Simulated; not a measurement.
K$_{4}$BeP$_{2}$: reading a single point

```xyz
7
Lattice="5.5753 0.0000 0.0000 -2.7876 4.8283 0.0000 0.0000 -3.2189 8.3583" Properties=species:S:1:pos:R:3 pbc="T T T"
P     0.0000    0.0000    1.9772
P     2.7876    1.6095    6.3811
K     0.0000    3.2189    1.0854
K     2.7876   -1.6094    7.2729
K     0.0000    0.0000    5.2311
K     2.7876    1.6095    3.1272
Be    0.0000    0.0000    0.0000
```

Level: PBE, no spin polarisation; 420 eV; 6×6×6 Γ-centred mesh; fermi-dirac occupations (width 0.1 eV); the program, fixed geometry.

Q: What is the band gap?

A: The gap is 1.18 eV, indirect (the least direct gap found is 1.22 eV).

Q: What is the character of the valence top and the conduction bottom?

A: Within 0.7 eV of the edges, the states project mainly on P p (89 %) below the gap and on K s (62 %) and P s (21 %) above it.

Q: Give the Bader charges.

A: Bader charges in e: K +0.73, Be +1.43, P -2.17. In the mean Be gives up most and P takes most.

Q: Which atom feels the largest force, and which way?

A: The largest is on P1 (and as large on other atoms): 0.20 eV/Å, components (0.00, 0.00, 0.20). It makes 180° with the line to a nearest neighbour, Be7 at 1.98 Å, pointing away from it.

Q: What does the stress say?

A: The pressure is 0.4 GPa (compression positive), so with the atoms held at these fractions the cell is close to zero pressure.

Q: What is the formation energy?

A: -0.40 eV an atom against the elements' usual phases (free molecules for gases, crystals otherwise, with no correction for O₂ or N₂), so it is bound against them; other compounds may still compete. Relaxing would lower it.

Origin: a database entry at a rescaled volume.

Run time: a run of the calculation behind this (7 atoms in its input) needed 1.8 min (wall time) on one thread of Intel Xeon Platinum 8259CL (Skylake/Cascade Lake), with a peak memory of 0.65 GiB. Launch command: `dft run input.yaml --threads 1 --pin off --max-ram 2560MiB --backend cpu --events-out ev --progress --plain --runs-dir out`. The host was shared, and the program was a development build.
